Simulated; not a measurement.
## What DFT gives for Rb2TeO3

```yaml
crystal:
  lattice:
    - [0.00000, 6.57074, 0.00000]
    - [5.69870, -3.28537, 0.00000]
    - [0.00000, 0.00000, -7.59488]
  atoms:
    - { symbol: Te, position: [0.34000, 0.68000, 0.64800] }
    - { symbol: Te, position: [0.66000, 0.32000, 0.35200] }
    - { symbol: Rb, position: [0.66600, 0.33200, 0.87500] }
    - { symbol: Rb, position: [0.33400, 0.66800, 0.12500] }
    - { symbol: O, position: [0.76600, 0.53200, 0.54600] }
    - { symbol: O, position: [0.23400, 0.46800, 0.45400] }
    - { symbol: Rb, position: [0.00000, 0.00000, 0.50000] }
    - { symbol: Rb, position: [0.00000, 0.00000, 0.00000] }
    - { symbol: O, position: [0.19000, 0.81000, 0.78100] }
    - { symbol: O, position: [0.38000, 0.19000, 0.21900] }
    - { symbol: O, position: [0.81000, 0.19000, 0.21900] }
    - { symbol: O, position: [0.62000, 0.81000, 0.78100] }
```

The numbers come from plane-wave PAW DFT: r2SCAN, no spin polarisation, 500 eV, 5×5×4 Γ-centred k points, fermi-dirac occupations (width 0.0731 eV). Nothing was relaxed.

Q: Where is the largest force?

A: The largest is on Te1 (and as large on other atoms): 1.03 eV/Å, components (1.03, 0.00, 0.10). It makes 70° with the line to a nearest neighbour, O9 at 1.89 Å.

Q: Is it stable against the elements?

A: -1.01 eV an atom against the elements' usual phases (free molecules for gases, crystals otherwise, with no correction for O₂ or N₂), so it is bound against them; other compounds may still compete. Relaxing would lower it.

Q: What happens at the Fermi level?

A: It is a metal on this mesh, though the bands barely overlap, with about 8 states/eV a cell as the mean within 0.25 eV of the Fermi level, mostly O p (56 %) and Te p (22 %).

Q: Is the cell too large or too small?

A: The pressure is 1.7 GPa (compression positive), so with the atoms held at these fractions the cell would first expand; the forces are large, so a full relaxation may end otherwise. The principal stresses -2.5, 3.5, 4.0 GPa differ, so its shape would change too.

Q: What do density and ELF say about some of the short contacts?

A: Te–O at 1.89 Å: least valence density 1.00 e/Å³ and ELF 0.39 there. Rb–O at 2.69 Å: least valence density 0.16 e/Å³ and ELF 0.05 there. These are pseudo-fields; inside the PAW spheres they differ from the all-electron ones.

Origin: a database entry at a rescaled volume. Caveats: many states at the Fermi level without spin polarisation, so a magnetic state may lie lower; the Fermi level lies in a narrow band between gaps, which spin or distortion may split.

Cost: the run behind this (12 atoms in its input) took 91 s of wall time on one thread (processor not recorded). The program was a development build.
